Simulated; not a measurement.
Crystal: CsFe2As2.

```
Cs As Fe
1.0
    -1.83584    1.83584    8.00644
     1.83584   -1.83584    8.00644
     1.83584    1.83584   -8.00644
Cs As Fe
1 2 2
Direct
  0.00000 0.00000 0.00000
  0.34437 0.34437 0.00000
  0.65563 0.65563 0.00000
  0.25000 0.75000 0.50000
  0.75000 0.25000 0.50000
```

The cell is a database's computed one.

Base run:

| Property | Result |
| --- | --- |
| Program | unnamed code |
| Functional | PBE |
| Potentials or basis | built-in PAW |
| Cutoff | 420 eV (not typed: the program's choice for these potentials) |
| k mesh | 9 × 9 × 9 |
| Occupations | fermi-dirac, width 0.05 eV |
| Spin | collinear spin, ferromagnetic start |
| Starting moments | [0.0, 0.0, 0.0, 3.75, 3.75] μB |
| Fixed moment | 7.5 μB |

Its results: pressure 12.2 GPa; site moments Cs +0.09; As +0.16; Fe +3.04 μB; largest force 1.347 eV/Å.

Problem. The run is repeated on the same cell with these changes: fixed moment from 7.5 μB to 3 μB; moments at the start from [0.0, 0.0, 0.0, 3.75, 3.75] to [0.0, 0.0, 0.0, 1.5, 1.5]. What comes out?

Solution. Pressure 1.3 GPa; site moments Cs +0.00; As -0.07; Fe +1.56 μB; largest force 0.123 eV/Å.

Caveats: the total moment is fixed, so each spin has its own Fermi level; only a ferromagnetic start was run, and an antiferromagnetic order may lie lower in energy; the thresholds are loose for stress; forces of over 1 eV/Å show positions far from the minimum, so gaps and moduli don't describe the material at rest (some runs).

Cost: of two timed runs behind this (PBE single point; inputs of 5 atoms), the shorter took 31 s of wall time and the longer 35 s, on 2 threads of Arm Neoverse V1. Launch command: `dft run input.yaml --threads 2 --pin off --max-ram 5632MiB --backend cpu --events-out ev --progress --plain --runs-dir out`. The hosts were shared, so the times are rough. The program was a development build.
